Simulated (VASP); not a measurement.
# CaIrO3 (Cmcm) in VASP: a series of runs, part 2 of 3

VASP 6.6.1. Earlier steps stand in the parts before.

## 3. Band structure, RPBE

Contents of POSCAR:

```
CaIrO3
1.0
    1.5733000000     -4.9345000000      0.0000000000
    1.5733000000      4.9345000000      0.0000000000
    0.0000000000      0.0000000000      7.3019000000
Ir Ca O
2 2 6
Direct
    0.0000000000      0.0000000000      0.0000000000
    0.0000000000      0.0000000000      0.5000000000
    0.7502000000      0.2498000000      0.2500000000
    0.2498000000      0.7502000000      0.7500000000
    0.6276000000      0.3724000000      0.5505000000
    0.3724000000      0.6276000000      0.0505000000
    0.3724000000      0.6276000000      0.4495000000
    0.6276000000      0.3724000000      0.9495000000
    0.0756000000      0.9244000000      0.2500000000
    0.9244000000      0.0756000000      0.7500000000
```

Contents of INCAR.step1:

```
ALGO = Normal
EDIFF = 1E-6
ENCUT = 520
GGA = RP
ISIF = 2
ISMEAR = -1
LASPH = T
LCHARG = T
LMAXMIX = 4
LREAL = F
LWAVE = F
NBANDS = 48
NELM = 80
PREC = Accurate
SIGMA = 0.05
```

Contents of KPOINTS.step1:

```
k-points
0
Gamma
  7 7 3
```

Contents of INCAR.step2:

```
ALGO = Normal
EDIFF = 1E-6
ENCUT = 520
GGA = RP
ICHARG = 11
ISIF = 2
ISMEAR = 0
LASPH = T
LCHARG = F
LMAXMIX = 4
LREAL = F
LWAVE = F
NBANDS = 48
NELM = 80
PREC = Accurate
SIGMA = 0.05
```

Contents of KPOINTS.step2:

```
path GXSRAZGYX1A1TY,ZT
10
line-mode
reciprocal
 0.0000000000  0.0000000000  0.0000000000  G
 0.2754142201  0.2754142201  0.0000000000  X

 0.2754142201  0.2754142201  0.0000000000  X
 0.0000000000  0.5000000000  0.0000000000  S

 0.0000000000  0.5000000000  0.0000000000  S
 0.0000000000  0.5000000000  0.5000000000  R

 0.0000000000  0.5000000000  0.5000000000  R
 0.2754142201  0.2754142201  0.5000000000  A

 0.2754142201  0.2754142201  0.5000000000  A
 0.0000000000  0.0000000000  0.5000000000  Z

 0.0000000000  0.0000000000  0.5000000000  Z
 0.0000000000  0.0000000000  0.0000000000  G

 0.0000000000  0.0000000000  0.0000000000  G
-0.5000000000  0.5000000000  0.0000000000  Y

-0.5000000000  0.5000000000  0.0000000000  Y
-0.2754142201  0.7245857799  0.0000000000  X1

-0.2754142201  0.7245857799  0.0000000000  X1
-0.2754142201  0.7245857799  0.5000000000  A1

-0.2754142201  0.7245857799  0.5000000000  A1
-0.5000000000  0.5000000000  0.5000000000  T

-0.5000000000  0.5000000000  0.5000000000  T
-0.5000000000  0.5000000000  0.0000000000  Y

 0.0000000000  0.0000000000  0.5000000000  Z
-0.5000000000  0.5000000000  0.5000000000  T
```

Potentials or basis: VASP PAW PBE potentials, release 64 (Ir, Ca_sv, O).

The run is started by

```bash
$ cat potpaw_PBE.64/Ir/POTCAR potpaw_PBE.64/Ca_sv/POTCAR potpaw_PBE.64/O/POTCAR > POTCAR
$ cp INCAR.step1 INCAR
$ cp KPOINTS.step1 KPOINTS
$ mpirun -np 1 vasp_std > vasp.out
$ cp INCAR.step2 INCAR
$ cp KPOINTS.step2 KPOINTS
$ mpirun -np 1 vasp_std > vasp.out
```

OUTCAR:

```text
EDIFF = 1E-6
   ENCUT = 520
   GGA = RP
   ICHARG = 11
   ISIF = 2
   ISMEAR = 0
   LASPH = T
   LREAL = F
   NELM = 80
   PREC = Accurate

 ion  position               nearest neighbor table
   1  0.000  0.000  0.000-   9 1.97  10 1.97   8 2.05   6 2.05   8 2.05   6 2.05   3 3.07   4 3.07

   2  0.000  0.000  0.500-   9 1.97  10 1.97   5 2.05   7 2.05   5 2.05   7 2.05   3 3.07   4 3.07

   3  0.750  0.250  0.250-   9 2.33   9 2.33   6 2.46   6 2.46   7 2.46   7 2.46   8 2.51   5 2.51
                             2 3.07   1 3.07
   4  0.250  0.750  0.750-  10 2.33  10 2.33   8 2.46   5 2.46   5 2.46   8 2.46   7 2.51   6 2.51
                             2 3.07   1 3.07
   5  0.628  0.372  0.550-   2 2.05   2 2.05   4 2.46   4 2.46   3 2.51
   6  0.372  0.628  0.050-   1 2.05   1 2.05   3 2.46   3 2.46   4 2.51
   7  0.372  0.628  0.450-   2 2.05   2 2.05   3 2.46   3 2.46   4 2.51
   8  0.628  0.372  0.950-   1 2.05   1 2.05   4 2.46   4 2.46   3 2.51
   9  0.076  0.924  0.250-   1 1.97   2 1.97   3 2.33   3 2.33
  10  0.924  0.076  0.750-   1 1.97   2 1.97   4 2.33   4 2.33

  LATTYP: Found a base centered orthorhombic cell.
 ALAT       =     3.1466000000
 B/A-ratio  =     3.1364011949
 C/A-ratio  =     2.3205682324

  Lattice vectors:

[... 200 lines left out ...]
 k-point     1 :       0.0000    0.0000    0.0000
  band No.  band energies     occupation
      1     -33.9193      2.00000
      2     -33.9068      2.00000
      3     -15.5042      2.00000
      4     -15.3719      2.00000
      5     -15.2928      2.00000
      6     -14.8752      2.00000
[... 1213 lines left out ...]
     47      12.3421      0.00000
     48      12.5210      0.00000

 [... further k-points ...]
[... 5 lines left out ...]
  --------------------------------------------------------------------------------------
  -------------------------------------------------------------------------------------
  Total        8.6777801      3.8376487      6.7042161      0.0000000      0.0000000      0.0000000
  in kB      122.6305422     54.2319509     94.7410103      0.0000000      0.0000000      0.0000000
  external PRESSURE =      90.5345011 kB  Pullay stress =       0.0000000 kB

 VOLUME and BASIS-vectors are now :
 -----------------------------------------------------------------------------
  energy-cutoff  :      520.00
  volume of cell :      113.38
      direct lattice vectors                 reciprocal lattice vectors
     1.573300000 -4.934500000  0.000000000     0.317803343 -0.101327389  0.000000000
     1.573300000  4.934500000  0.000000000     0.317803343  0.101327389  0.000000000
     0.000000000  0.000000000  7.301900000     0.000000000  0.000000000  0.136950657

 POSITION                                       TOTAL-FORCE (eV/Angst)
 -----------------------------------------------------------------------------------
      0.00000      0.00000      0.00000        -0.000000      0.000000      0.000000
      0.00000      0.00000      3.65095         0.000000     -0.000000      0.000000
      1.57330     -2.46922      1.82547        -0.000000     -0.036853      0.000000
      1.57330      2.46922      5.47642        -0.000000      0.036853      0.000000
      1.57330     -1.25928      4.01970        -0.000000      0.310565     -0.037453
      1.57330      1.25928      0.36875        -0.000000     -0.310565     -0.037453
      1.57330      1.25928      3.28220        -0.000000     -0.310565      0.037453
      1.57330     -1.25928      6.93315        -0.000000      0.310565      0.037453
      1.57330      4.18840      1.82547        -0.000000     -0.133536      0.000000
      1.57330     -4.18840      5.47642        -0.000000      0.133536      0.000000
 -----------------------------------------------------------------------------------
    total drift:                               -0.000000     -0.000000      0.000000

  FREE ENERGIE OF THE ION-ELECTRON SYSTEM (eV)
  ---------------------------------------------------
  free  energy   TOTEN  =       -63.8519720846 eV

  energy  without entropy=      -63.8391311291  energy(sigma->0) =      -63.84555161
```

OUTCAR.step1:

```text
EDIFF = 1E-6
   ENCUT = 520
   GGA = RP
   ISIF = 2
[... 1485 lines left out ...]
      1.57330      1.25928      3.28220         0.000000      0.090926      0.000324
      1.57330     -1.25928      6.93315         0.000000     -0.090926      0.000324
      1.57330      4.18840      1.82547         0.000000     -0.151130      0.000000
      1.57330     -4.18840      5.47642         0.000000      0.151130      0.000000
 -----------------------------------------------------------------------------------
    total drift:                               -0.000000     -0.000000      0.000000

  FREE ENERGIE OF THE ION-ELECTRON SYSTEM (eV)
  ---------------------------------------------------
  free  energy   TOTEN  =       -63.5361210032 eV

  energy  without entropy=      -63.4701514357  energy(sigma->0) =      -63.50313622
```

OSZICAR.step1:

```text
N       E                     dE             d eps       ncg     rms          rms(c)
DAV:   1     0.855628903457E+03    0.85563E+03   -0.37417E+04  3080   0.158E+03
DAV:   2     0.313097126602E+02   -0.82432E+03   -0.78489E+03  3168   0.468E+02
DAV:   3    -0.729695383244E+02   -0.10428E+03   -0.10194E+03  4624   0.158E+02
DAV:   4    -0.773477717551E+02   -0.43782E+01   -0.43459E+01  4760   0.321E+01
DAV:   5    -0.775641374311E+02   -0.21637E+00   -0.21620E+00  5168   0.555E+00    0.484E+01
DAV:   6    -0.650128047169E+02    0.12551E+02   -0.86909E+01  4576   0.551E+01    0.275E+01
DAV:   7    -0.636840128014E+02    0.13288E+01   -0.15117E+01  4560   0.329E+01    0.142E+01
DAV:   8    -0.635823730505E+02    0.10164E+00   -0.18253E+00  4568   0.982E+00    0.375E+00
DAV:   9    -0.635319806766E+02    0.50392E-01   -0.23311E-01  4400   0.348E+00    0.777E-01
DAV:  10    -0.635337757727E+02   -0.17951E-02   -0.57136E-02  3984   0.133E+00    0.289E-01
DAV:  11    -0.635353879544E+02   -0.16122E-02   -0.88612E-03  5232   0.558E-01    0.199E-01
DAV:  12    -0.635358851130E+02   -0.49716E-03   -0.14497E-03  4608   0.264E-01    0.114E-01
DAV:  13    -0.635360524266E+02   -0.16731E-03   -0.52426E-04  4064   0.169E-01    0.306E-02
DAV:  14    -0.635361143927E+02   -0.61966E-04   -0.12148E-04  3696   0.654E-02    0.129E-02
DAV:  15    -0.635361200826E+02   -0.56899E-05   -0.15693E-05  4224   0.230E-02    0.608E-03
DAV:  16    -0.635361210032E+02   -0.92055E-06   -0.41793E-06  3384   0.109E-02
   1 F= -.63536121E+02 E0= -.63503136E+02  d E =-.659696E-01
```

Run time: 12 min. Hardware: 1 thread of Intel Xeon 6975P-C (Granite Rapids), shared host; peak memory 0.64 GiB.

What came out:

* Band gap along the path: none (metal or under the smearing width)

Levels at the corners of the path, in eV from the Fermi level:
```tsv
point	band 33	band 34	band 35	band 36	band 37	band 38	band 39	band 40	band 41	band 42
Γ	-2.03	-1.72	-1.43	-0.11	-0.09	0.32	2.65	3.01	3.31	3.72
X	-2.02	-1.32	-1.17	-1.12	-0.09	0.51	2.30	2.41	2.70	4.71
X	-2.02	-1.32	-1.17	-1.12	-0.09	0.51	2.30	2.41	2.70	4.71
S	-2.17	-1.34	-1.23	-1.16	-0.03	0.49	2.43	2.51	2.76	4.69
S	-2.17	-1.34	-1.23	-1.16	-0.03	0.49	2.43	2.51	2.76	4.69
R	-1.28	-1.28	-0.89	-0.89	0.04	0.04	2.50	2.50	3.56	3.56
R	-1.28	-1.28	-0.89	-0.89	0.04	0.04	2.50	2.50	3.56	3.56
A	-1.21	-1.21	-0.86	-0.86	0.03	0.03	2.34	2.34	3.59	3.59
A	-1.21	-1.21	-0.86	-0.86	0.03	0.03	2.34	2.34	3.59	3.59
Z	-1.50	-1.50	-0.55	-0.55	0.13	0.13	3.03	3.03	3.16	3.16
Z	-1.50	-1.50	-0.55	-0.55	0.13	0.13	3.03	3.03	3.16	3.16
Γ	-2.03	-1.72	-1.43	-0.11	-0.09	0.32	2.65	3.01	3.31	3.72
Γ	-2.03	-1.72	-1.43	-0.11	-0.09	0.32	2.65	3.01	3.31	3.72
Y	-2.08	-1.83	-1.64	-0.03	0.00	0.28	2.23	3.49	3.50	4.10
Y	-2.08	-1.83	-1.64	-0.03	0.00	0.28	2.23	3.49	3.50	4.10
X1	-2.02	-1.32	-1.17	-1.12	-0.09	0.51	2.30	2.41	2.70	4.71
X1	-2.02	-1.32	-1.17	-1.12	-0.09	0.51	2.30	2.41	2.70	4.71
A1	-1.21	-1.21	-0.86	-0.86	0.03	0.03	2.34	2.34	3.59	3.59
A1	-1.21	-1.21	-0.86	-0.86	0.03	0.03	2.34	2.34	3.59	3.59
T	-1.72	-1.72	-0.61	-0.61	0.10	0.10	3.23	3.23	3.49	3.49
T	-1.72	-1.72	-0.61	-0.61	0.10	0.10	3.23	3.23	3.49	3.49
Y	-2.08	-1.83	-1.64	-0.03	0.00	0.28	2.23	3.49	3.50	4.10
Z	-1.50	-1.50	-0.55	-0.55	0.13	0.13	3.03	3.03	3.16	3.16
T	-1.72	-1.72	-0.61	-0.61	0.10	0.10	3.23	3.23	3.49	3.49
```

Caveat: the log is that of the step along the path at fixed density, whose energy, stress, charges and moments have no meaning; the PAW data sets were made with another functional, which shifts forces and pressure a little; spin-orbit coupling is left out, which moves the levels of the heavy elements.

(Part 2 of 3 ends here.)
